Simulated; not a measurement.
## Structures of BaSi2: which is lowest?

Plane-wave DFT with scalar-relativistic PAW potentials, cutoff 420 eV, Γ-centred meshes chosen by cell and gap, Gaussian smearing with energies taken to zero width. Every cell was relaxed (cell and atoms) in a run of its own, within the symmetry of its start. Functional: PBEsol.

Relaxed structures (starts from databases or built by putting these elements on another compound's sites):
A. P-3m1, 3 atoms in the computed cell, a = 4.035 Å, c = 5.203 Å; sites (symmetry × multiplicity) Ba -3m. × 1, Si 3m. × 2; start: database
B. P6/mmm, 3 atoms in the computed cell, a = 4.100 Å, c = 4.992 Å; sites (symmetry × multiplicity) Ba 6/mmm × 1, Si -6m2 × 2; start: database

Problem. Rank them by energy. Could pressure change the order?

Solution.
```csv
structure,group,E − E(lowest) (meV/atom),V (Å³/atom),gap on mesh (eV)
A,P-3m1,0.0,24.45,0.00
B,P6/mmm,20.4,24.23,0.00
```

A is lowest, 20 meV/atom under B. The two lowest differ in volume by under 3 %, too little for a first-order estimate of what pressure does to that pair (other pairs aren't weighed here); with rigid cells even 3 % in favour of the higher one would need about 4 GPa. Other structures may lie lower than all of these, and vibrations aren't counted.

Spin-orbit coupling is left out, which matters for the bands of heavy elements.

Of two timed runs behind this (PBEsol cell relaxation; inputs of 3 atoms), the shorter took 17 s of wall time and the longer 54 s, on one thread of Intel Xeon Platinum 8259CL (Skylake/Cascade Lake) or Intel Xeon Platinum 8488C (Sapphire Rapids). The hosts were shared, so the times are rough. The program was a development build.
